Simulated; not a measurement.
**Al3Cu2 at several levels of theory**

One geometry, relaxed with PBE, and single points on it; plane waves with PAW potentials, scalar-relativistic unless the row names spin-orbit coupling. No spin polarisation. Meshes are on the primitive cell of 5 atoms. Gaps are the least over mesh and band path; pressure is positive in compression. Smearing is Gaussian, 0.10 eV.

```cif
data_structure
_symmetry_space_group_name_H-M 'P-3m1'
_symmetry_Int_Tables_number 164
_cell_length_a 4.1427
_cell_length_b 4.1427
_cell_length_c 5.0403
_cell_angle_alpha 90.000
_cell_angle_beta 90.000
_cell_angle_gamma 120.000
_cell_volume 74.91
loop_
_atom_site_label
_atom_site_type_symbol
_atom_site_symmetry_multiplicity
_atom_site_Wyckoff_symbol
_atom_site_fract_x
_atom_site_fract_y
_atom_site_fract_z
_atom_site_occupancy
Al1 Al 1 a 0.00000 0.00000 0.00000 1
Al2 Al 2 d 0.33333 0.66667 0.35119 1
Cu1 Cu 2 d 0.33333 0.66667 0.84018 1
```

```csv
level,cutoff (eV),k mesh,gap (eV),pressure (GPa),rough cost with bands (core-min)
PBE,420,12×12×8,0,0.0,2
r2SCAN,500,12×12×8,0,-3.3,2.7
LDA,420,12×12×8,0,-6.7,1.9
```